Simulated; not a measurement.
# Cu3N (Cmmm): notebook

One crystal, Cu3N, is run at these levels: PBE; tasks: relaxation of the atoms.

Program: an electronic-structure code. These are calculated values, not measurements. Logs are shortened: lines on timing, memory, paths and dates and some standing lists are left out, and cuts for length are marked.

## Step 1: The cell of the first run

It takes space group Cmmm (No. 65, orthorhombic). Conventional cell: a = 5.330 Å, b = 5.438 Å, c = 3.807 Å, α = 90.00°, β = 90.00°, γ = 90.00°. Around Cu (site symmetry mmm) lie 2 N at 1.90 Å. Around Cu (site symmetry 2/m) lie 2 N at 1.90 Å. N (site symmetry mmm) has 6 Cu at 1.90 Å as nearest neighbours.

## Step 2: Relaxation of the atoms, PBE (strained by -2 %)

The input, input.yaml:

```yaml
crystal:
  lattice:
    - [3.807, -0.03807, 0.0]
    - [-0.03807, 3.807, 0.0]
    - [0.0, 0.0, 3.807]
  atoms:
    - { symbol: Cu, position: [0.0, 0.0, 0.5] }
    - { symbol: Cu, position: [0.0, 0.5, 0.0] }
    - { symbol: Cu, position: [0.5, 0.0, 0.0] }
    - { symbol: "N", position: [0.0, 0.0, 0.0] }
hamiltonian:
  xc: pbe
  pseudopotentials: { kind: paw }
kpoints:
  mp_grid: { grid: [5, 5, 5] }
scf:
  occupations: { method: fermi_dirac, width: 0.05 }
output:
  forces: true
  stress: true
  eigenvalues: true
relax:
  f_tol: 0.01
  max_steps: 40
```

Potentials or basis: built-in PAW.

Command:

```bash
$ dft run input.yaml --threads 2 --pin off --max-ram 5632MiB --backend cpu --events-out ev --progress --plain --runs-dir out
```

The log of the run:

```text
Warning: output.stress: scf.convergence.dr2_threshold = 1e-7 eV (the SCF's general default) is looser than the 4e-10 eV advised for a printed stress (1e-10 eV for each atom of the cell: 4). What an SCF threshold leaves in a stress goes as its square root, and in the free energy as the threshold itself, and one threshold admits the most on a small cell: of the crystals measured, under no hybrid functional and no lock of the moments, on runs that ended without the residual-converged pass, on stresses that held no estimate of that error, the worst erred by over 100 MPa in a component at 1e-7 eV an atom and by under 5 at 1e-10. Every solve of this run answers to scf.convergence.dr2_threshold, and the tensor of one is reported: a single SCF on the reported geometry and on this run's grids (its basis.xc_grid and basis.ecutrho_ratio typed), with scf.convergence.dr2_threshold at 4e-10 eV or tighter, prints it and tightens no other solve. Else set scf.convergence.dr2_threshold to 4e-10 eV or tighter. The threshold is an SCF's pass mark: one that does not reach it within its budget of iterations ends unconverged, or closes short of it on a stop that the run arms, and scf.convergence.dr2_threshold's page says what that costs each kind of run
Warning: RAYON_NUM_THREADS=2 ignored (pool sized by the plan → 2); use --threads N
Engine: dft, aarch64-unknown-linux-gnu
Pseudopotentials: kind: paw
Pseudopotential: Cu, paw, valence charge 19, recommended cutoff 420 eV (normal), Cu.paw
Pseudopotential: N, paw, valence charge 5, recommended cutoff 420 eV (normal), N.paw
Functional definition: PBE
  parameter kappa = 0.804
  parameter beta = 0.06672455060314922
  exchange = pbe_x(kappa = kappa, mu = beta*pi^2/3)
  correlation = pbe_c(beta = beta)
Crystal: 4 atoms, lattice volume = 55.170 Å³
Basis set: ecut = 420 eV, 1049 PW (Γ), exchange–correlation on 54×54×54 points (8 copies of the dense FFT grid, shifted against one another)
Bands: 38, of which v1, the nominal top of the filled ones, is band 31 counted from 1 (30 counted from 0)
Symmetry: 8 space group operations
Space group: Cmmm (ITA 65), of the structure as read, at distance tolerance 3.8e-5 Å
k-points: 27 of 125
Non-local potential: Cu, projectors of the file, l = 0: 3, l = 1: 2, l = 2: 3, l = 3: 1
Non-local potential: N, projectors of the file, l = 0: 2, l = 1: 2, l = 2: 1
PAW form: soft (Blöchl's): semilocal exchange-correlation on the pseudo side does not see the compensation charge
PAW one-centre angular grid: Cu, 590 points (default); XC on 64 Gauss nodes
PAW one-centre angular grid: N, 110 points (default); XC on 64 Gauss nodes
Initial density: superposition of atomic densities (neutral atoms: chi_scale 0, normalization atom), corrected by the library's trained network
Initial wavefunctions: pseudopotential atomic-orbital guess
Functional: x = pbe(κ = 0.804, μ = 0.2195149727645171), c = pbe(β = 0.06672455060314922)
SCF iter   1: F=—  HF=-20258.344383 eV  |F-HF|=—  |Δ(HF+E_count)|=         —  Δρ=2.97e-3  dr2=2.24e-3  ethr=1.77e-3  ⟨swp⟩=6.0  Hψ=3611  notcnv=0  defer=9
preconditioner: auto → Resta (q_TF=auto, 2.782 Å⁻¹)  ε∞=11.0  [insulator: Δε(μ)=1.322 eV  Ē_g=9.730 eV  σ=0.050 eV  W_gap=1.00  n_scr=18 (ndim 8)  ℏωp=30.8 eV  f_vac=0.122  D(μ)=0.00/eV (n_scr^D=0)  ε∞_Penn≈11.0]
SCF iter   2: F=—  HF=-20258.344715 eV  |F-HF|=—  |Δ(HF+E_count)|=   3.32e-4  Δρ=1.60e-3  dr2=6.04e-4  ethr=3.61e-6  ⟨swp⟩=2.5  Hψ=2196  notcnv=0  defer=11
SCF iter   3: F=—  HF=-20258.344697 eV  |F-HF|=—  |Δ(HF+E_count)|=   1.89e-5  Δρ=1.13e-3  dr2=4.01e-4  ethr=9.74e-7  ⟨swp⟩=2.0  Hψ=1706  notcnv=0  defer=11
SCF iter   4: F=—  HF=-20258.344684 eV  |F-HF|=—  |Δ(HF+E_count)|=   1.30e-5  Δρ=2.81e-4  dr2=3.38e-5  ethr=6.46e-7  ⟨swp⟩=2.0  Hψ=1397  notcnv=0  defer=11
SCF iter   5: F=—  HF=-20258.344653 eV  |F-HF|=—  |Δ(HF+E_count)|=   3.05e-5  Δρ=1.50e-4  dr2=1.23e-5  ethr=5.44e-8  ⟨swp⟩=2.0  Hψ=1291  notcnv=0  defer=11
SCF iter   6: F=—  HF=-20258.344654 eV  |F-HF|=—  |Δ(HF+E_count)|=   1.15e-6  Δρ=1.06e-4  dr2=3.86e-6  ethr=1.99e-8  ⟨swp⟩=2.0  Hψ=1418  notcnv=0  defer=11
SCF iter   7: F=—  HF=-20258.344654 eV  |F-HF|=—  |Δ(HF+E_count)|=   3.83e-7  Δρ=6.51e-5  dr2=1.39e-6  ethr=6.23e-9  ⟨swp⟩=2.0  Hψ=1439  notcnv=0  defer=11
SCF iter   8: F=—  HF=-20258.344654 eV  |F-HF|=—  |Δ(HF+E_count)|=   1.90e-8  Δρ=2.68e-5  dr2=2.29e-7  ethr=2.24e-9  ⟨swp⟩=2.5  Hψ=1395  notcnv=0  defer=11
SCF iter   9: F=-20258.344654 eV  HF=-20258.344654 eV  |F-HF|=2.04e-9  |Δ(HF+E_count)|=   6.57e-8  Δρ=5.38e-6  dr2=9.63e-9  ethr=1.61e-10  ⟨swp⟩=7.6  Hψ=3769  notcnv=0
SCF 1 converged in 9 iterations: F = -20258.344654 eV  dr2 = 9.63e-9
relax step   1: F+E_penalty+E_count = -20258.34465390 eV  Δ(F+E_penalty+E_count) = +0.000e0 eV  max|allowed force component| = 1.329e-28 eV/Å  Δτ_max = 0.0000 Å  (9 SCF iters, accepted)
SCF converged after 9 iterations
Free energy (F): -20258.344654 eV
Harris-Foulkes:  -20258.344654 eV  (|F-HF|=2.04e-9)
Internal energy: -20258.344654 eV  (E = F + TS)
E sigma→0 (E₀):  -20258.344654 eV
Entropy (-TS):   -0.000000 eV (-0.000 meV/atom)
Fermi energy:    11.636907 eV
--- Per-component energies (eV) ---
  E_band       = -1385.824285
  E_kinetic    = 1027.976359
  E_local      = -15422.799003  (includes V_loc(G=0)·N_el)
  E_nonlocal   = 1225.563219
  E_hartree    = 6794.710887
  E_xc         = -325.360803
  E_vxc        = -418.562189  (∫ρ·V_xc dr)
  E_paw        = -5123.111775  (= ΣΔE_a)
  E_vpaw       = -1387.421054  (= ΣTr[D̂ρ^β])
  E_aug_tail   = 0.000898  (compensation charges beyond the density's cutoff)
  E_ewald      = -8435.324436
  E_smearing   = -0.000000  (= −TS)
  E_closure    = -0.000000  (closes the sum)
  Σ components = -20258.344654   (vs F -20258.344654, Δ=0.00e0)
--- Forces (eV/Å), atoms counted from 1 ---
  atom   1  Cu    -0.00000000     0.00000000     0.00000000
  atom   2  Cu    -0.00000000    -0.00000000    -0.00000000
  atom   3  Cu     0.00000000    -0.00000000     0.00000000
  atom   4  N      0.00000000     0.00000000    -0.00000000
  max |Σ_I F_I| component: 1.56e-28 eV/Å
--- Stress (GPa, compression-positive) ---
        1.734708       0.415761       0.000000
        0.415761       1.734708       0.000000
        0.000000       0.000000       1.709388
  P = ⅓ Tr σ = 1.7263 GPa (17.263 kbar)
--- Band table (eV; the first three rows and the last of 27) ---
  k-point 0: bands = ["-101.3318", "-101.3251", "-101.3249", "-58.9200", "-58.9175", "-58.9156", "-58.6174", "-58.6153", "-58.6141", "-58.6130", "-58.6115", "-58.6087", "-5.6726", "5.9657", "6.3932", "6.4203", "6.4482", "7.3489", "7.3685", "7.3926", "7.7945", "7.7964", "8.7121", "8.7129", "8.8922", "8.9191", "8.9448", "9.4351", "9.4392", "9.4418", "9.5017", "12.2758", "16.5488", "16.5526", "17.7476", "17.8465", "17.9466", "23.2640"]
  k-point 1: bands = ["-101.3312", "-101.3255", "-101.3252", "-58.9198", "-58.9171", "-58.9153", "-58.6172", "-58.6158", "-58.6145", "-58.6127", "-58.6116", "-58.6092", "-5.5344", "5.1301", "6.0639", "6.1124", "6.4115", "7.4074", "7.6646", "7.7167", "7.8077", "7.9600", "8.7157", "8.8784", "8.8959", "8.9475", "9.0416", "9.3920", "9.4464", "9.5479", "9.5551", "12.6540", "15.2849", "16.7980", "17.9540", "18.1053", "19.5058", "21.6628"]
  k-point 2: bands = ["-101.3300", "-101.3267", "-101.3252", "-58.9194", "-58.9164", "-58.9149", "-58.6168", "-58.6168", "-58.6153", "-58.6119", "-58.6117", "-58.6104", "-5.2899", "3.8862", "5.7306", "5.7752", "7.1091", "7.4757", "7.7369", "7.9315", "7.9887", "8.3162", "8.7099", "8.8079", "8.8261", "8.9011", "8.9500", "9.1596", "9.4415", "9.7867", "9.8045", "12.8575", "14.6233", "17.5958", "18.3892", "18.3929", "19.3326", "20.5081"]
  k-point 26: bands = ["-101.3280", "-101.3269", "-101.3269", "-58.9515", "-58.8990", "-58.8987", "-58.6308", "-58.6295", "-58.6271", "-58.6007", "-58.5993", "-58.5975", "-4.4959", "3.5718", "3.6197", "3.6570", "7.7169", "8.1294", "8.1863", "8.2216", "8.3215", "8.3556", "8.4129", "9.0004", "9.0173", "9.1668", "9.1858", "9.4250", "9.9892", "10.8923", "10.9575", "12.9209", "13.0445", "13.0455", "17.9405", "18.3430", "18.9519", "19.1043"]
--- Relaxed structure (1 steps of the walk, 1 accepted, 0 SCFs on fresh bases) ---
  F+E_penalty+E_count = -20258.34465390 eV   max|allowed force component| = 1.329e-28 eV/Å
  atoms:
    - { symbol: Cu, position: [0.0, 0.0, 0.5] }
    - { symbol: Cu, position: [8.673617379884035e-19, 0.49999999999999994, 0.0] }
    - { symbol: Cu, position: [0.49999999999999994, 8.673617379884035e-19, 0.0] }
    - { symbol: N, position: [0.0, 0.0, 0.0] }
```

Wall time 1.8 s (2 threads of Arm Neoverse V2, shared host); peak memory 0.35 GiB.

Results:

- Free energy: -20258.3447 eV
- Pressure after relaxing: 1.7 GPa
- Band gap on the k mesh: 1.32 eV, indirect (least direct gap 1.74 eV)

Stress tensor (GPa, compression positive):
```
1.73 0.42 0.00
0.42 1.73 0.00
0.00 0.00 1.71
```

Final structure:
```xyz
4
Lattice="3.8070 -0.0381 0.0000 -0.0381 3.8070 0.0000 0.0000 0.0000 3.8070" Properties=species:S:1:pos:R:3 pbc="T T T"
Cu    0.0000    0.0000    1.9035
Cu   -0.0190    1.9035    0.0000
Cu    1.9035   -0.0190    0.0000
N     0.0000    0.0000    0.0000
```

Caveat: the relaxation stopped at its first step, so nothing moved; odd divisions of the mesh miss points on the zone boundary, where band edges often lie, so the gap on the mesh can be too wide; the thresholds are loose for stress.

## Step 3: Relaxation of the atoms, PBE (strained by -1 %)

Changes to input.yaml since step 2:

```diff
@@ -2,4 +2,4 @@
   lattice:
-    - [3.807, -0.03807, 0.0]
-    - [-0.03807, 3.807, 0.0]
+    - [3.807, -0.019035, 0.0]
+    - [-0.019035, 3.807, 0.0]
     - [0.0, 0.0, 3.807]
@@ -21,2 +21,6 @@
   eigenvalues: true
+  write_density: true
+  write_potential: true
+  elf: true
+  volumetric_format: npy
 relax:
```

Potentials or basis: built-in PAW.

Command:

```bash
$ dft run input.yaml --threads 2 --pin off --max-ram 5632MiB --backend cpu --events-out ev --progress --plain --runs-dir out
```

Run time: 2.1 s. Hardware: 2 threads of Arm Neoverse V2, shared host; peak memory 0.36 GiB.

It converged, with:

| Property | Result |
| --- | --- |
| Free energy | -20258.3458 eV |
| Pressure after relaxing | 1.7 GPa |
| Band gap on the k mesh | 1.35 eV, indirect (least direct gap 1.76 eV) |

Stress tensor (GPa, compression positive):
```
1.72 0.21 0.00
0.21 1.72 0.00
0.00 0.00 1.71
```

Final structure:
```
Cu N
1.0
     3.80700   -0.01903    0.00000
    -0.01903    3.80700    0.00000
     0.00000    0.00000    3.80700
Cu N
3 1
Direct
  0.00000 0.00000 0.50000
  0.00000 0.50000 0.00000
  0.50000 0.00000 0.00000
  0.00000 0.00000 0.00000
```

Levels at points of the mesh, in eV from the valence-band top:
```tsv
k point	band 28	band 29	band 30	band 31	band 32	band 33	band 34	band 35
(0.00, 0.00, 0.00)	-1.49	-1.49	-1.49	-1.43	1.35	5.62	5.62	6.87
```

Caveat: the relaxation stopped at its first step, so nothing moved; odd divisions of the mesh miss points on the zone boundary, where band edges often lie, so the gap on the mesh can be too wide; the thresholds are loose for stress.

[end of part 1 of 2]
